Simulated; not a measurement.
La3AlN, 5 atoms in the cell. The structure is cubic, space group Pm-3m (No. 221). Conventional cell: a = 5.098 Å, b = 5.098 Å, c = 5.098 Å, α = 90.00°, β = 90.00°, γ = 90.00°. La (site symmetry 4/mmm) is surrounded by 2 N at 2.55 Å. Al (site symmetry m-3m) has 12 La at 3.60 Å as nearest neighbours. N (site symmetry m-3m) has 6 La at 2.55 Å as nearest neighbours. The cell comes from a database or a generator and needn't be the stable form of this composition.

| Property | Result |
| --- | --- |
| Program | unnamed code |
| Task | band structure |
| Functional | r2SCAN |
| Potentials or basis | built-in PAW |
| Cutoff | 500 eV (not typed: the program's choice for these potentials) |
| k mesh | 5 × 5 × 5 |
| Occupations | fermi-dirac, width 0.05 eV |
| Spin | no spin polarisation |
| Path | [["G", "X", "M", "G", "R", "X"], ["M", "R"]] |
| Points for each segment of the path | 14 |

Potentials or basis: built-in PAW.

The run is started by

```console
$ dft run input.yaml --threads 2 --pin off --max-ram 5632MiB --backend cpu --events-out ev --progress --plain --runs-dir out
```

Hardware: 2 threads of Arm Neoverse V1, on a shared host.

Task: How long does it take, and how much memory?

Result: Wall time 17 s on 2 threads of Arm Neoverse V1 (shared host), peak memory 0.7 GiB. Counts: scf iterations 8, plane waves 3407, k points 10, bands 33.
